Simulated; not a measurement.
Relaxation of CsPbF3

Theory: DFT PBE, scalar-relativistic, plane waves, PAW. (420 eV cutoff, 6×6×6 k-mesh, Gaussian smearing of 0.02 eV, no spin polarisation)

What was changed: uniaxial strain along c, with a, b and atoms relaxed: +3.0 %.

Spin–orbit coupling is left out, which can shift energies with elements as heavy as these.

Command:

```bash
dft run input.yaml --threads 1 --pin off --max-ram 2560MiB --backend cpu --events-out ev --progress --plain --runs-dir out
```

Input:

```yaml
crystal:
  lattice:
    - [4.8685978638, 0.0, 0.0]
    - [0.0, 4.8685978638, 0.0]
    - [0.0, 0.0, 5.0525499242]
  atoms:
    - { symbol: Cs, position: [0.5, 0.5, 0.5] }
    - { symbol: Pb, position: [0.0, 0.0, 0.0] }
    - { symbol: F, position: [0.5, 0.0, 0.0] }
    - { symbol: F, position: [0.0, 0.5, 0.0] }
    - { symbol: F, position: [0.0, 0.0, 0.5] }
basis:
  ecutwfc: 420
kpoints:
  mp_grid: { grid: [6, 6, 6] }
hamiltonian:
  xc: pbe
scf:
  occupations: { method: gaussian, width: 0.02 }
output:
  forces: true
  stress: true
  eigenvalues: true
  write_density: true
  write_potential: true
  elf: true
  volumetric_format: npy
relax:
  adjacent_minimum: "off"
  f_tol: 0.008
  max_steps: 40
  cell: { stress_tol: 0.015, fix: [c, angles] }
```

F is the free energy. Steps run on the plane waves of an earlier cell, but the last one, and at times one on the way, on a freshly chosen basis, so a repeated geometry can differ a little in energy. The held parts of the cell keep their stress, so P needn't end at zero.

Steps:

| step | F − F(1) (eV) | largest force component (eV/Å) | V (Å³/atom) | P (GPa) |
| --- | --- | --- | --- | --- |
| 1 | 0.0000 | 0.000 | 23.952 | -0.44 |
| 2 | 0.0007 | 0.000 | 24.065 | -0.64 |
| 3 | 0.0006 | 0.000 | 24.048 | -0.61 |
| 4 | -0.0004 | 0.000 | 24.048 | -0.59 |
| 5 | -0.0003 | 0.000 | 24.057 | -0.60 |
| 6 | -0.0004 | 0.000 | 24.057 | -0.60 |

Relaxed structure:

```xyz
5
Lattice="4.8792 0.0000 0.0000 0.0000 4.8792 0.0000 0.0000 0.0000 5.0525" Properties=species:S:1:pos:R:3 pbc="T T T"
Cs    2.4396    2.4396    2.5263
Pb    0.0000    0.0000    0.0000
F     2.4396    0.0000    0.0000
F     0.0000    2.4396    0.0000
F     0.0000    0.0000    2.5263
```

It takes space group P4/mmm (No. 123, tetragonal). Conventional cell: a = 4.879 Å, b = 4.879 Å, c = 5.053 Å, α = 90.00°, β = 90.00°, γ = 90.00°. Around Cs (site symmetry 4/mmm) lie 12 F at 3.45 to 3.51 Å. Pb (site symmetry 4/mmm) has 6 F at 2.44 to 2.53 Å as nearest neighbours. F (site symmetry mmm) is surrounded by 2 Pb at 2.44 Å. F (site symmetry 4/mmm) has 2 Pb at 2.53 Å as nearest neighbours.

The run converged. Time: 45 s on 1 thread of AMD EPYC 7R43 64-Core Processor (Zen 3) (shared host), peak memory 0.49 GiB.